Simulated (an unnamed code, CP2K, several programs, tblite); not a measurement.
Energy against volume for a 6-atom cell of YSF (P4/nmm) from a materials database, at fixed shape and fractional coordinates, computed by several methods (PBE and r2SCAN, where shown, with plane waves in the unnamed code); the cell shown is that of r2SCAN. With free coordinates or axes held, a curve is too stiff, and on another method's shape its minimum isn't the method's own volume. Space group P4/nmm (No. 129), tetragonal; conventional cell a = 3.777 Å, c = 6.820 Å, 16.22 Å³ an atom. Around Y lie 4 F at 2.44 Å and 5 S at 2.81–2.86 Å; around S lie 5 Y at 2.81–2.86 Å; around F lie 4 Y at 2.44 Å. (Simulation; spin polarisation is off.) Energies count from each curve's lowest point; fits are third-order Birch-Murnaghan.

```yaml
crystal:
  lattice:
    - [3.77712, 0.00000, 0.00000]
    - [0.00000, 3.77712, 0.00000]
    - [0.00000, 0.00000, 6.81967]
  atoms:
    - { symbol: Y, position: [0.00000, 0.50000, 0.22697] }
    - { symbol: Y, position: [0.50000, 0.00000, 0.77303] }
    - { symbol: S, position: [0.00000, 0.50000, 0.64567] }
    - { symbol: S, position: [0.50000, 0.00000, 0.35433] }
    - { symbol: F, position: [0.00000, 0.00000, 0.00000] }
    - { symbol: F, position: [0.50000, 0.50000, 0.00000] }
```

GFN1-xTB (tblite), on the shape of the cell shown, as a cluster of 108 atoms at the zone centre:
```csv
V (Å³/atom),E (meV/atom)
14.270,111.01
15.243,48.75
16.216,13.82
17.189,0.00
18.162,2.91
```
This method gives a far smaller gap than DFT, or none.
V₀ = 17.48 Å³ an atom and B₀ = 46 GPa.

light PBE (260 eV, its own mesh), on the shape of the cell shown:
```csv
V (Å³/atom),E (meV/atom)
14.918,42.27
15.567,8.54
16.216,0.02
16.864,0.00
17.513,10.16
18.162,36.47
```
The points scatter about a smooth fit, as a low cutoff and a light mesh can make them, so no fit is quoted.

PBE/SZV (CP2K), on the shape of the cell shown:
```csv
V (Å³/atom),E (meV/atom)
14.270,41.98
15.243,0.00
16.216,17.41
17.189,75.48
18.162,162.45
```
V₀ = 15.39 Å³ an atom and B₀ = 144 GPa.

GFN2-xTB (tblite), on the shape of the cell shown, as a cluster of 108 atoms at the zone centre:
```csv
V (Å³/atom),E (meV/atom)
14.270,0.00
15.243,143.29
16.216,196.64
17.189,227.15
18.162,251.10
```
This method gives a far smaller gap than DFT, or none.
The lowest point is an end point, so the minimum isn't bracketed.

Q: PBE, on the shape of its own relaxed cell, gives

| V (Å³/atom) | E (meV/atom) |
| --- | --- |
| 15.443 | 21.71 |
| 15.936 | 5.15 |
| 16.428 | 0.00 |
| 16.921 | 4.60 |
| 17.414 | 17.54 |

What equilibrium volume and bulk modulus follow?

A: V₀ = 16.43 Å³ an atom and B₀ = 105 GPa.

The runs are scalar-relativistic, without spin-orbit coupling.

Wall-clock times, where recorded: PBE single point in the unnamed code (11 runs, 6 atoms), 0.62 to 2.6 s each on 2 threads. They ran on Arm Neoverse V2. The times give a sense of scale. The hosts were shared, and the unnamed code was a development build.
